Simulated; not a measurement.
# SrTl: what relativity and spin–orbit coupling change

```xyz
2
Lattice="4.0320 0.0000 0.0000 0.0000 4.0320 0.0000 0.0000 0.0000 4.0320" Properties=species:S:1:pos:R:3 pbc="T T T"
Sr    0.0000    0.0000    0.0000
Tl    2.0160    2.0160    2.0160
```

Atoms are numbered in the order listed.

The cell is COD entry 1540774, as deposited and not checked against the literature; nothing was relaxed. It is an old determination, and later ones may differ.

One fixed cell is solved with PBE by full-potential LAPW under different relativistic treatments. Pressure is positive in compression.

Numerical set-up: a Γ-centred 8×8×8 k mesh, Fermi–Dirac smearing of 0.05 eV, basis error target 0.5 meV/atom, no spin polarisation.

| setting | P (GPa) |
| --- | --- |
| scalar-relativistic | 1.69 |
| non-relativistic | ? |
| with spin–orbit coupling | ? |
| scalar-relativistic, point nuclei | 1.70 |
| scalar-relativistic, inner shells corrected to Dirac | 1.71 |

Task: Fill in "P (GPa)" for the row "with spin–orbit coupling".

Result: 1.25.

Task: Fill in "P (GPa)" for the row "non-relativistic".

Result: 3.87.

Run times: 5 timed runs behind this (inputs of 2 atoms) needed 15 s to 3.4 min of wall time each (median 19 s), on one thread of Arm Neoverse V1 or Intel Xeon Platinum 8175M (Skylake/Cascade Lake). The hosts were shared, so the times are rough. The program was a development build.
